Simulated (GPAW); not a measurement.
# Ru (P6_3/mmc) in GPAW: further runs

One crystal, Ru, is run at these levels: BLYP+D3, r2SCAN+D3(BJ), RPBE+D3(BJ); tasks: relaxation of cell and atoms.

Program: GPAW 26.7.0. These are calculated values, not measurements. Logs are shortened: lines on timing, memory, paths and dates and some standing lists are left out, and cuts for length are marked. The log counts tension as positive stress, the text compression.

**1. The structure**

The structure is hexagonal, space group P6_3/mmc (No. 194). Conventional cell: a = 2.706 Å, b = 2.706 Å, c = 4.282 Å, α = 90.00°, β = 90.00°, γ = 120.00°. Around Ru (site symmetry -6m2) lie 12 Ru at 2.65 to 2.71 Å.

**2. Relaxation of cell and atoms, BLYP+D3, target pressure 2 GPa, at which the enthalpy is minimised**

Input file run.py:

```python
from ase.calculators.mixing import SumCalculator
from ase.filters import FrechetCellFilter
from ase.io import read, write
from ase.optimize import BFGS
from ase.units import GPa
from dftd3.ase import DFTD3
from gpaw import GPAW, PW, setup_paths

setup_paths.insert(0, '.')

atoms = read('POSCAR')

calc = GPAW(mode=PW(600),
            xc='BLYP',
            kpts={'size': (8, 8, 5), 'gamma': True},
            occupations={'name': 'fermi-dirac', 'width': 0.05},
            nbands=29,
            convergence={'density': 1e-05, 'energy': 1e-05},
            eigensolver='davidson',
            maxiter=150,
            txt='gpaw.txt')
atoms.calc = SumCalculator([calc, DFTD3(method='blyp', damping='d3zero')])
opt = BFGS(FrechetCellFilter(atoms, scalar_pressure=2 * GPa), trajectory='relax.traj', logfile='-')
done = opt.run(fmax=0.02, steps=100)
calc.write('gs.gpw')
write('result.traj', atoms)
print('Converged:', done)
print('Cell:', atoms.cell.cellpar().round(4))
print('Volume:', round(atoms.get_volume(), 4))
print(atoms.get_scaled_positions().round(5))
```

Input file POSCAR:

```
Ru
1.0
    2.7058000000      0.0000000000      0.0000000000
   -1.3529000000      2.3432915376      0.0000000000
    0.0000000000      0.0000000000      4.2819000000
Ru
2
Direct
    0.6666666667      0.3333333333      0.7500000000
    0.3333333333      0.6666666667      0.2500000000
```

Potentials or basis: PAW data sets generated in the run's folder for this functional, pw.

The run is started by

```bash
gpaw-setup -f BLYP Ru
OMP_NUM_THREADS=1 python run.py
```

gpaw.txt:

```text
__  _  _
 | _ |_)|_||  |
 |__||  | ||/\| - 26.7.0

Input parameters:
  mode=PW(ecut=600.0),
  convergence={'density': 1e-05, 'energy': 1e-05},
  eigensolver=Davidson(niter=2),
  kpts=MonkhorstPack(size=(8, 8, 5), gamma=True),
  maxiter=150,
  nbands=29,
  occupations=Occupations(name='fermi-dirac', width=0.05),
  xc=XC(name='BLYP')

Diagonalizing LCAO Hamiltonian
Converting LCAO to pw mode

          Ru

        Ru

Atoms  # Å, Bohr magnetons
|   | symbol |         x |        y |        z |    initial magnetic moments |
|---|--------|-----------|----------|----------|-----------------------------|
| 0 |     Ru |  1.352900 | 0.781097 | 3.211425 | ( 0.0000,  0.0000,  0.0000) |
| 1 |     Ru | -0.000000 | 1.562194 | 1.070475 | ( 0.0000,  0.0000,  0.0000) |

Unit cell  # Å
| periodic |         x |        y |        z |  lengths |     angles |
|----------|-----------|----------|----------|----------|------------|
|      yes |  2.705800 | 0.000000 | 0.000000 | 2.705800 |  90.000000 |
|      yes | -1.352900 | 2.343292 | 0.000000 | 2.705800 |  90.000000 |
|      yes |  0.000000 | 0.000000 | 4.281900 | 4.281900 | 120.000000 |

Number of symmetries: 12
Symmetry operations  # r_c * U_cc + t_c -> r_c
|    | kind |            matrix            |
|----|------|------------------------------|
|  0 |  σ   |  1, 1, 0,  0,-1, 0,  0, 0, 1 |
|  1 |  S6  |  1, 1, 0, -1, 0, 0,  0, 0,-1 |
|  2 |  E   |  1, 0, 0,  0, 1, 0,  0, 0, 1 |
|  3 |  C2  |  1, 0, 0, -1,-1, 0,  0, 0,-1 |
|  4 |  C2  |  0, 1, 0,  1, 0, 0,  0, 0,-1 |
|  5 |  C3  |  0, 1, 0, -1,-1, 0,  0, 0, 1 |
|  6 |  S6  |  0,-1, 0,  1, 1, 0,  0, 0,-1 |
|  7 |  σ   |  0,-1, 0, -1, 0, 0,  0, 0, 1 |
|  8 |  σ   | -1, 0, 0,  1, 1, 0,  0, 0, 1 |
|  9 |  i   | -1, 0, 0,  0,-1, 0,  0, 0,-1 |
| 10 |  C3  | -1,-1, 0,  1, 0, 0,  0, 0, 1 |
| 11 |  C2  | -1,-1, 0,  0, 1, 0,  0, 0,-1 |
[... 99 lines left out ...]
xc functional:
  name: BLYP with 2 nearest neighbor stencil

convergence criteria:
- Maximum integral of absolute [dens]ity change: 1e-05 electrons / valence electron
- Maximum [total energy] change in last 3 cyles: 1e-05 eV / valence electron
- Maximum integral of absolute [eigenst]ate change: 4e-08 eV^2 / valence electron
maximum number of iterations: 150

SCF iterations
|iter     | |      energy | eigst |  dens |
|---------|-|-------------|-------|-------|
|iter:   1| |  -17.703539 | +0.14 |       |
|iter:   2| |  -17.452076 | -1.99 | -1.14 |
|iter:   3| |  -16.467604 | -1.49 | -1.18 |
|iter:   4| |  -16.392950 | -3.02 | -1.81 |
|iter:   5| |  -16.388096 | -3.48 | -2.32 |
|iter:   6| |  -16.388173 | -5.29 | -3.38 |
|iter:   7| |  -16.388186c| -6.37 | -3.78 |
|iter:   8| |  -16.388187c| -7.11 | -4.10 |
|iter:   9| |  -16.388187c| -8.47c| -4.90 |
|iter:  10| |  -16.388187c| -9.92c| -5.41c|

Converged in 10 steps
Energy contributions relative to reference atoms: (reference = -246520.391568)

Energy contributions:
  Kinetic:           8.164194
  Coulomb:         -13.481003
  Zero:             -0.530956
  External:          0.000000
  Xc:              -10.535909
  Entropy:          -0.009027
  Spinorbit:         0.000000
  ----------------------------
  Free energy:     -16.392701
  Extrapolated:    -16.388187

dipole moment: (0.000000, 0.000000, 0.000001)  # |e|*Ang

Fermi level: 13.948
Eigenvalues  # (at kpt = [0.000, 0.000, 0.000])
| band index |      eig [eV] | occ [0-2] |
|------------|---------------|-----------|
|          0 |       -59.131 |     2.000 |
|        ... |               |           |
|          9 |         7.876 |     2.000 |
|         10 |        11.367 |     2.000 |
|         11 |        11.367 |     2.000 |
|         12 |        11.526 |     2.000 |
|         13 |        12.030 |     2.000 |
|         14 |        12.030 |     2.000 |
[... 13 lines left out ...]
No gap
No difference between direct/indirect transitions

Stress tensor  # eV/Ang^3
|         x |         y |         z |
|-----------|-----------|-----------|
| -0.104003 | -0.000000 |  0.000000 |
| -0.000000 | -0.104003 |  0.000000 |
[... 56 lines left out ...]
  Free energy:     -16.378111
  Extrapolated:    -16.373658

dipole moment: (0.000000, 0.000000, 0.000001)  # |e|*Ang

Fermi level: 14.042
Eigenvalues  # (at kpt = [0.000, 0.000, 0.000])
| band index |      eig [eV] | occ [0-2] |
|------------|---------------|-----------|
|          0 |       -59.048 |     2.000 |
|        ... |               |           |
|          9 |         7.931 |     2.000 |
|         10 |        11.440 |     2.000 |
|         11 |        11.440 |     2.000 |
|         12 |        11.609 |     2.000 |
|         13 |        12.110 |     2.000 |
|         14 |        12.110 |     2.000 |
[... 13 lines left out ...]
No gap
No difference between direct/indirect transitions

Stress tensor  # eV/Ang^3
|         x |         y |         z |
|-----------|-----------|-----------|
| -0.113750 | -0.000000 |  0.000000 |
| -0.000000 | -0.113750 | -0.000000 |
|  0.000000 |  0.000000 | -0.110229 |

Forces  # eV/Ang
|       x |        y |        z |
|---------|----------|----------|
| 0.00000 |  0.00000 | -0.00008 |  # Ru   0
| 0.00000 | -0.00000 |  0.00008 |  # Ru   1

Interpolating wave functions to new cell

          Ru

        Ru

Atoms  # Å, Bohr magnetons
|   | symbol |         x |        y |        z |    initial magnetic moments |
|---|--------|-----------|----------|----------|-----------------------------|
| 0 |     Ru |  1.349755 | 0.779281 | 3.198265 | ( 0.0000,  0.0000,  0.0000) |
| 1 |     Ru | -0.000000 | 1.558563 | 1.066090 | ( 0.0000,  0.0000,  0.0000) |

Unit cell  # Å
| periodic |         x |         y |         z |  lengths |     angles |
|----------|-----------|-----------|-----------|----------|------------|
|      yes |  2.699510 | -0.000000 | -0.000000 | 2.699510 |  90.000000 |
|      yes | -1.349755 |  2.337844 | -0.000000 | 2.699510 |  90.000000 |
|      yes | -0.000000 | -0.000000 |  4.264355 | 4.264355 | 120.000000 |

Number of symmetries: 12
Symmetry operations  # r_c * U_cc + t_c -> r_c
|    | kind |            matrix            |
|----|------|------------------------------|
|  0 |  σ   |  1, 1, 0,  0,-1, 0,  0, 0, 1 |
|  1 |  S6  |  1, 1, 0, -1, 0, 0,  0, 0,-1 |
|  2 |  E   |  1, 0, 0,  0, 1, 0,  0, 0, 1 |
|  3 |  C2  |  1, 0, 0, -1,-1, 0,  0, 0,-1 |
|  4 |  C2  |  0, 1, 0,  1, 0, 0,  0, 0,-1 |
|  5 |  C3  |  0, 1, 0, -1,-1, 0,  0, 0, 1 |
|  6 |  S6  |  0,-1, 0,  1, 1, 0,  0, 0,-1 |
|  7 |  σ   |  0,-1, 0, -1, 0, 0,  0, 0, 1 |
|  8 |  σ   | -1, 0, 0,  1, 1, 0,  0, 0, 1 |
|  9 |  i   | -1, 0, 0,  0,-1, 0,  0, 0,-1 |
| 10 |  C3  | -1,-1, 0,  1, 0, 0,  0, 0, 1 |
| 11 |  C2  | -1,-1, 0,  0, 1, 0,  0, 0,-1 |
[... 99 lines left out ...]
xc functional:
  name: BLYP with 2 nearest neighbor stencil

convergence criteria:
- Maximum integral of absolute [dens]ity change: 1e-05 electrons / valence electron
- Maximum [total energy] change in last 3 cyles: 1e-05 eV / valence electron
- Maximum integral of absolute [eigenst]ate change: 4e-08 eV^2 / valence electron
maximum number of iterations: 150

SCF iterations
|iter     | |      energy | eigst |  dens |
|---------|-|-------------|-------|-------|
|iter:   1| |  -16.362418 |       |       |
|iter:   2| |  -16.362167 | -6.05 | -2.65 |
|iter:   3| |  -16.361364 | -4.68 | -2.70 |
|iter:   4| |  -16.361389 | -6.58 | -3.51 |
|iter:   5| |  -16.361408c| -6.54 | -3.80 |
|iter:   6| |  -16.361409c| -8.34c| -4.82 |
|iter:   7| |  -16.361409c| -9.03c| -4.97 |
|iter:   8| |  -16.361409c|-10.11c| -5.65c|

Converged in 8 steps
Energy contributions relative to reference atoms: (reference = -246520.391568)

Energy contributions:
  Kinetic:          10.120260
  Coulomb:         -15.095331
  Zero:             -0.540684
  External:          0.000000
  Xc:              -10.841257
  Entropy:          -0.008792
  Spinorbit:         0.000000
  ----------------------------
  Free energy:     -16.365804
  Extrapolated:    -16.361409

dipole moment: (0.000000, 0.000000, 0.000001)  # |e|*Ang

Fermi level: 14.116
Eigenvalues  # (at kpt = [0.000, 0.000, 0.000])
| band index |      eig [eV] | occ [0-2] |
|------------|---------------|-----------|
|          0 |       -58.984 |     2.000 |
|        ... |               |           |
|          9 |         7.973 |     2.000 |
|         10 |        11.496 |     2.000 |
|         11 |        11.496 |     2.000 |
|         12 |        11.677 |     2.000 |
|         13 |        12.173 |     2.000 |
|         14 |        12.173 |     2.000 |
[... 13 lines left out ...]
No gap
No difference between direct/indirect transitions

Stress tensor  # eV/Ang^3
|         x |         y |         z |
|-----------|-----------|-----------|
| -0.121178 | -0.000000 | -0.000000 |
| -0.000000 | -0.121178 | -0.000000 |
| -0.000000 | -0.000000 | -0.121091 |

Forces  # eV/Ang
|        x |        y |        z |
|----------|----------|----------|
| -0.00000 |  0.00000 |  0.00000 |  # Ru   0
|  0.00000 | -0.00000 | -0.00000 |  # Ru   1

# Writing to gs.gpw (mode='')
```

Wall time 28 s (1 thread of AMD EPYC 7B13 (Zen 3), shared host); peak memory 0.18 GiB.

Results:

* Free energy: -18.5452 eV
* Relaxed volume: 13.46 Å³/atom
* Relaxed cell: a = 2.700 Å, b = 2.700 Å, c = 4.264 Å, α = 90.00°, β = 90.00°, γ = 120.00°
* Space group after relaxing (to 0.05 Å): P6_3/mmc (No. 194)
* Energy change on relaxing (the enthalpy is what falls): +0.6 meV/atom
* Ionic steps: 3
* Pressure after relaxing: 2.1 GPa
* Band gap on the k mesh: none (metal or under the smearing width)
* Dispersion energy per atom: -1.090 eV

Stress tensor (GPa, compression positive):
```
2.16 0.00 0.00
0.00 2.16 0.00
0.00 0.00 1.84
```

The path:
```tsv
step	energy change (eV)	largest force (eV/Å)	pressure (GPa)	volume (Å³)
1	0.0000	0.0000	-0.72	27.15
2	0.0002	0.0001	0.83	27.02
3	0.0013	0.0000	2.05	26.91
```

Final structure:
```xyz
2
Lattice="2.6995 0.0000 0.0000 -1.3498 2.3378 0.0000 0.0000 0.0000 4.2644" Properties=species:S:1:pos:R:3 pbc="T T T"
Ru    1.3498    0.7793    3.1983
Ru    0.0000    1.5586    1.0661
```

Caveat: the real-space grid changes only in steps as the cell moves; pairwise dispersion overbinds metals, which lowers pressure and volume.

**3. Relaxation of cell and atoms, r2SCAN+D3(BJ)**

Input file run.py:

```python
from ase.calculators.mixing import SumCalculator
from ase.filters import FrechetCellFilter
from ase.io import read, write
from ase.optimize import FIRE
from dftd3.ase import DFTD3
from gpaw import GPAW, PW

atoms = read('Ru.cif')

calc = GPAW(mode=PW(600),
            xc='MGGA_X_R2SCAN+MGGA_C_R2SCAN',
            kpts={'size': (8, 8, 5), 'gamma': True},
            occupations={'name': 'fermi-dirac', 'width': 0.05},
            nbands=29,
            convergence={'density': 1e-05, 'energy': 1e-05},
            maxiter=150,
            txt='gpaw.txt')
atoms.calc = SumCalculator([calc, DFTD3(method='r2scan', damping='d3bj')])
opt = FIRE(FrechetCellFilter(atoms), trajectory='relax.traj', logfile='-')
done = opt.run(fmax=0.05, steps=40)
calc.write('gs.gpw')
write('result.traj', atoms)
print('Converged:', done)
print('Cell:', atoms.cell.cellpar().round(4))
print('Volume:', round(atoms.get_volume(), 4))
print(atoms.get_scaled_positions().round(5))
```

Input file Ru.cif:

```cif
data_Ru
_cell_length_a 2.70580000
_cell_length_b 2.70580000
_cell_length_c 4.28190000
_cell_angle_alpha 90.00000000
_cell_angle_beta 90.00000000
_cell_angle_gamma 120.00000000
_space_group_name_H-M_alt 'P1'
_space_group_name_Hall 'P 1'
_space_group_IT_number 1
loop_
_space_group_symop_operation_xyz
'x,y,z'
loop_
_atom_site_label
_atom_site_type_symbol
_atom_site_symmetry_multiplicity
_atom_site_Wyckoff_symbol
_atom_site_fract_x
_atom_site_fract_y
_atom_site_fract_z
_atom_site_occupancy
Ru1 Ru 1 a 0.6666666667 0.3333333333 0.7500000000 1
Ru2 Ru 1 a 0.3333333333 0.6666666667 0.2500000000 1
```

Potentials or basis: GPAW PAW data sets (gpaw-data 1.2.1), pw.

The run is started by

```bash
OMP_NUM_THREADS=1 python run.py
```

Run time: 1.9 min. Hardware: 1 thread of AMD EPYC 7B13 (Zen 3), shared host; peak memory 0.47 GiB.

It converged, with:

```yaml
Free_energy: -43.8300 eV
Relaxed_volume: 13.38 Å³/atom
Relaxed_cell: a = 2.695 Å, b = 2.695 Å, c = 4.257 Å, α = 90.00°, β = 90.00°, γ = 120.00°
Space_group_after_relaxing_to_0.05_Å: P6_3/mmc (No. 194)
Energy_gained_by_relaxing: 2.2 meV/atom
Ionic_steps: 3
Pressure_after_relaxing: 0.4 GPa
Band_gap_on_the_k_mesh: none (metal or under the smearing width)
Dispersion_energy_per_atom: -0.297 eV
```

Stress tensor (GPa, compression positive):
```
0.53 0.00 0.00
0.00 0.53 0.00
0.00 0.00 0.15
```

Step by step:
| step | energy change (eV) | largest force (eV/Å) | pressure (GPa) | volume (Å³) |
| --- | --- | --- | --- | --- |
| 1 | 0.0000 | 0.0001 | -4.30 | 27.15 |
| 2 | -0.0030 | 0.0001 | -2.52 | 27.00 |
| 3 | -0.0043 | 0.0001 | 0.40 | 26.77 |

Final structure:
```yaml
crystal:
  lattice:
    - [2.69465, 0.00000, 0.00000]
    - [-1.34732, 2.33363, 0.00000]
    - [0.00000, 0.00000, 4.25688]
  atoms:
    - { symbol: Ru, position: [0.66667, 0.33333, 0.75000] }
    - { symbol: Ru, position: [0.33333, 0.66667, 0.25000] }
```

Levels at points of the mesh, in eV from the Fermi level:
| k point | band 14 | band 15 | band 16 | band 17 | band 18 | band 19 |
| --- | --- | --- | --- | --- | --- | --- |
| (0.00, 0.00, 0.00) | -2.03 | -2.03 | -1.50 | -1.50 | 1.25 | 1.25 |
| (0.50, 0.50, 0.00) | -1.86 | -1.59 | 1.49 | 1.94 | 2.02 | 4.32 |

Caveat: the real-space grid changes only in steps as the cell moves; the PAW data sets were made with another functional, which shifts forces and pressure a little; pairwise dispersion overbinds metals, which lowers pressure and volume.

**4. Relaxation of cell and atoms, RPBE+D3(BJ)**

Input file run.py:

```python
from ase.calculators.mixing import SumCalculator
from ase.filters import FrechetCellFilter
from ase.io import write
from ase.optimize import FIRE
from ase.spacegroup import crystal
from dftd3.ase import DFTD3
from gpaw import GPAW, PW

# Ru 2c
atoms = crystal(['Ru'],
                basis=[[0.6666666667, 0.3333333333, 0.75]],
                spacegroup=194, setting=1,  # P6_3/mmc
                cellpar=[2.7058, 2.7058, 4.2819, 90.0, 90.0, 120.0],
                primitive_cell=True)

calc = GPAW(mode=PW(600),
            xc='RPBE',
            kpts={'size': (8, 8, 5), 'gamma': True},
            occupations={'name': 'fermi-dirac', 'width': 0.05},
            nbands=29,
            convergence={'density': 1e-05, 'energy': 1e-05},
            maxiter=150,
            txt='gpaw.txt')
atoms.calc = SumCalculator([calc, DFTD3(method='rpbe', damping='d3bj')])
opt = FIRE(FrechetCellFilter(atoms), trajectory='relax.traj', logfile='-')
done = opt.run(fmax=0.02, steps=60)
calc.write('gs.gpw')
write('result.traj', atoms)
print('Converged:', done)
print('Cell:', atoms.cell.cellpar().round(4))
print('Volume:', round(atoms.get_volume(), 4))
print(atoms.get_scaled_positions().round(5))
```

Potentials or basis: the program's PAW data sets (release 1.2.1) made for this functional, pw.

The run is started by

```bash
OMP_NUM_THREADS=1 python run.py
```

Run time: 84 s. Hardware: 1 thread of AMD EPYC 7B13 (Zen 3), shared host; peak memory 0.2 GiB.

The run converged. Its results:

| Item | Value |
| --- | --- |
| Free energy | -24.7607 eV |
| Relaxed volume | 12.34 Å³/atom |
| Relaxed cell | a = 2.618 Å, b = 2.618 Å, c = 4.157 Å, α = 90.00°, β = 90.00°, γ = 120.00° |
| Space group after relaxing (to 0.05 Å) | P6_3/mmc (No. 194) |
| Energy gained by relaxing | 138.1 meV/atom |
| Ionic steps | 13 |
| Pressure after relaxing | -0.1 GPa |
| Band gap on the k mesh | none (metal or under the smearing width) |
| Dispersion energy per atom | -3.766 eV |

Stress tensor (GPa, compression positive):
```
-0.22  0.00  0.00
 0.00 -0.22  0.00
 0.00  0.00  0.18
```

The path:
```
step  energy change (eV)  largest force (eV/Å)  pressure (GPa)  volume (Å³)
   1              0.0000                0.0001          -33.09        27.15
   2             -0.1868                0.0001          -20.42        26.03
   3             -0.2697                0.0001            5.81        24.35
   4             -0.2712                0.0001            5.07        24.39
   5             -0.2734                0.0001            3.67        24.46
   6             -0.2753                0.0001            1.83        24.56
   7             -0.2762                0.0001           -0.20        24.68
   8             -0.2762                0.0000           -0.20        24.68
   9             -0.2762                0.0000           -0.18        24.68
  10             -0.2762                0.0000           -0.17        24.68
  11             -0.2762                0.0000           -0.14        24.68
  12             -0.2762                0.0000           -0.12        24.67
  13             -0.2762                0.0000           -0.09        24.67
```

Final structure:
```yaml
crystal:
  lattice:
    - [2.61797, 0.00000, 0.00000]
    - [-1.30898, 2.26723, 0.00000]
    - [0.00000, 0.00000, 4.15665]
  atoms:
    - { symbol: Ru, position: [0.66667, 0.33333, 0.75000] }
    - { symbol: Ru, position: [0.33333, 0.66667, 0.25000] }
```

Levels at points of the mesh, in eV from the Fermi level:
```tsv
k point	band 14	band 15	band 16	band 17	band 18	band 19
(0.00, 0.00, 0.00)	-2.21	-2.21	-1.58	-1.58	1.33	1.33
(0.50, 0.50, 0.00)	-1.90	-1.73	1.68	2.16	2.20	4.64
```

Caveat: the real-space grid changes only in steps as the cell moves; pairwise dispersion overbinds metals, which lowers pressure and volume.

**5. Summary**

| level | potentials or basis | cell | eigensolver | optimizer | fmax | max steps | target pressure | gap on the mesh (eV) | pressure (GPa) | relaxed volume (Å³/atom) |
| --- | --- | --- | --- | --- | --- | --- | --- | --- | --- | --- |
| BLYP+D3 | PAW data sets generated in the run's folder for this functional, pw | relaxed to 2 GPa | davidson | BFGS | 0.02 eV/Å | 100 | 2 GPa | none | 2.1 | - |
| r2SCAN+D3(BJ) | GPAW PAW data sets (gpaw-data 1.2.1), pw | relaxed | - | FIRE | 0.05 eV/Å | 40 | - | none | 0.4 | 13.38 |
| RPBE+D3(BJ) | the program's PAW data sets (release 1.2.1) made for this functional, pw | relaxed | - | FIRE | 0.02 eV/Å | 60 | - | none | -0.1 | 12.34 |

Alike in all rows: task relaxation of cell and atoms; no spin polarisation; k mesh 8 × 8 × 5; cutoff (eV) 600; smearing fermi-dirac 0.05 eV.

Caveats: the real-space grid changes only in steps as the cell moves; pairwise dispersion overbinds metals, which lowers pressure and volume; the PAW data sets were made with another functional, which shifts forces and pressure a little (some runs).

Total energies depend on the potentials used, so only differences within one code and one set of settings carry meaning.
